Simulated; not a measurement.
Two inputs for TaHO3

Cell: a computed structure from the Materials Project (it need not be an observed phase), atoms as given.

Space group I4_1/amd:1 (No. 141); a = 7.7552, c = 10.2359 Å.

| site | Wyckoff | site symmetry | x | y | z |
| --- | --- | --- | --- | --- | --- |
| Ta | 8c | .2/m. | 0.7500 | 0.5000 | 0.3750 |
| H | 8e | 2mm. | 0.0000 | 0.0000 | 0.6989 |
| O9 | 8e | 2mm. | 0.0000 | 0.0000 | 0.7939 |
| O10 | 16g | ..2 | 0.6753 | 0.3247 | 0.5000 |

One atom of each set is listed; the run and its k-mesh use a cell of 20 atoms with edges of 7.50, 7.50, 7.50 Å.

Reference run. Method: Kohn–Sham DFT, PBE, plane waves and PAW, scalar-relativistic, 420 eV cutoff, Γ-centred 4×4×4 k-points, Fermi–Dirac smearing 0.02 eV.

(1) The input is changed as follows: `hamiltonian.hubbard`: not typed → {sites: [{species: Ta, l: d, u_eff: 5.0}], double_counting: amf}. What happens to V_zz (10²¹ V/m²) and η?

## Answers

(1) 

```json
{"site": "Ta", "V_zz reference": "48.6", "η reference": "0.12", "V_zz changed": "49.8", "η changed": "0.13"}
{"site": "H", "V_zz reference": "4.19", "η reference": "0.08", "V_zz changed": "4.19", "η changed": "0.08"}
{"site": "O9", "V_zz reference": "11.49", "η reference": "0.89", "V_zz changed": "11.49", "η changed": "0.94"}
{"site": "O10", "V_zz reference": "0.94", "η reference": "0.10", "V_zz changed": "1.06", "η changed": "0.31"}
```

The largest change of V_zz is on Ta, from 48.6 to 49.8. In per cent, |V_zz| changes by +2 on Ta, 0 on H, 0 to +13 on O (all sites that start above 0.5). On O10 V_xx and V_yy change places (or their axes turn by over 50°), so the two values of η hide a larger change. SCF iterations: 7 and 10.

On the reference run: Without spin–orbit coupling the gradients at and beside Ta can be off by some per cent, at some sites by more. With these PAW files V_zz is typically within 2 to 3 % of all-electron values, but misses above 10 % occur on Ta.

Timing: of two timed runs behind this (inputs of 20 atoms), the shorter needed 21 s of wall time and the longer 26 s, on one thread of Intel Xeon Platinum 8488C (Sapphire Rapids). Launch command: `dft run input.yaml --threads 1 --pin off --max-ram 2560MiB --backend cpu --events-out ev --progress --plain --runs-dir out`. The hosts were shared with other jobs. The program was a development build.
